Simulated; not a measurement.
# TiS₂: stiffness from a series of strains

```xyz
3
Lattice="3.4120 0.0000 0.0000 -1.7060 2.9549 0.0000 0.0000 0.0000 5.6950" Properties=species:S:1:pos:R:3 pbc="T T T"
Ti    0.0000    0.0000    0.0000
S     0.0000    1.9699    1.4238
S     1.7060    0.9850    4.2713
```

Atom numbers follow the list: Ti1, S2, S3.

The cell comes from COD entry 1537865, which wasn't checked; take it as a given geometry. It is an old determination, and later ones may differ.

Theory: DFT, LDA, all-electron LAPW, scalar-relativistic.

Settings: a Γ-centred 12×12×7 k mesh, Fermi–Dirac smearing of 0.05 eV, basis error target 1 meV/atom, no spin polarisation.

The strain is applied along the Cartesian axes of the cell as listed (the other components stay zero). Fractional coordinates are held (clamped ions).

σ is the change of stress from the unstrained cell, whose pressure is -6.26 GPa (positive in compression); in σ tension is positive, so slopes are stress–strain coefficients at that pressure. In a metal the k mesh adds noise.

Only quantities that a quadratic follows smoothly over the whole series are listed; rougher ones are left out.

| εxx = εyy | σzz (GPa) | σxx (GPa) |
| --- | --- | --- |
| -0.0200 | -2.62 | -4.41 |
| 0.0000 | 0.00 | 0.00 |
| 0.0100 | 1.12 | 1.90 |
| 0.0200 | 2.12 | 3.64 |

Q: Fit the series and read off the stiffness at zero strain.

A: Least-squares fits y = p0 + p1 x + p2 x² to the rows give σzz (GPa): p1 = 118, p2 = -620; σxx (GPa): p1 = 201, p2 = -950. So C13 + C23 = 118 GPa and C11 + C12 = 201 GPa, for these axes.

Q: One run, at εxx = εyy = -0.0100, is withheld. Predict its row.

A: The fits give -1.25, -2.11; the run gave -1.25, -2.09.

Run times: 5 timed runs behind this (inputs of 3 atoms) took 23 to 58 s of wall time each (median 26 s), on one thread of Arm Neoverse V1 or Intel Xeon Platinum 8488C (Sapphire Rapids). Launch command: `dft run input.yaml --threads 1 --pin off --max-ram 4096MiB --backend cpu --events-out ev --progress --plain --runs-dir out`. The hosts were shared with other jobs. The program was a development build.
